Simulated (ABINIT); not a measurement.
A run of ABINIT 10.8.3 (patched build) is set up as follows.

Contents of run.abi:

```
# Pseudopotentials
pp_dirpath "./"
pseudos "Ta.GGA_PBE-JTH.xml, C.GGA_PBE-JTH.xml"

# Structure
acell 3*1.0 Angstrom
rprim
     3.1059000000     0.0000000000     0.0000000000
    -1.5529500000     2.6897883016     0.0000000000
     0.0000000000     0.0000000000     4.9464000000
ntypat 2
znucl 73 6
natom 3
typat 1 1 2
xred
     0.6666666667     0.3333333333     0.7479900000
     0.3333333333     0.6666666667     0.2520100000
     0.0000000000     0.0000000000     0.0000000000

# Plane-wave basis
ecut 23.0
pawecutdg 45.0
pawxcdev 0

# k points
kptopt 1
ngkpt 10 10 6
nshiftk 1
shiftk 0.0 0.0 0.0

# Exchange and correlation
ixc -106131

# Bands and occupations
nband 19
occopt 3
tsmear 0.05 eV

# SCF cycle
nstep 100
tolvrs 1.0e-9

# Output
iomode 3
prtwf 0
prteig 0
prtebands 0
enunit 1
prtden 1
prtvha 1
prtvclmb 1
prtpot 1
```

Potentials or basis: JTH PAW PBE v2.0.

Command:

```console
$ abinit run.abi > log 2>&1
```

(1) Predict the pressure.

(2) Predict the largest force.

Results:

(1) 12.2 GPa.

(2) 0.543 eV/Å.

Caveat: the PAW data sets were made with another functional, which shifts forces and pressure a little.

Run time: the BLYP single point behind this (3 atoms in its input) needed 93 s of wall time on one thread of Arm Neoverse V1. The host was shared with other jobs, which can slow a run.
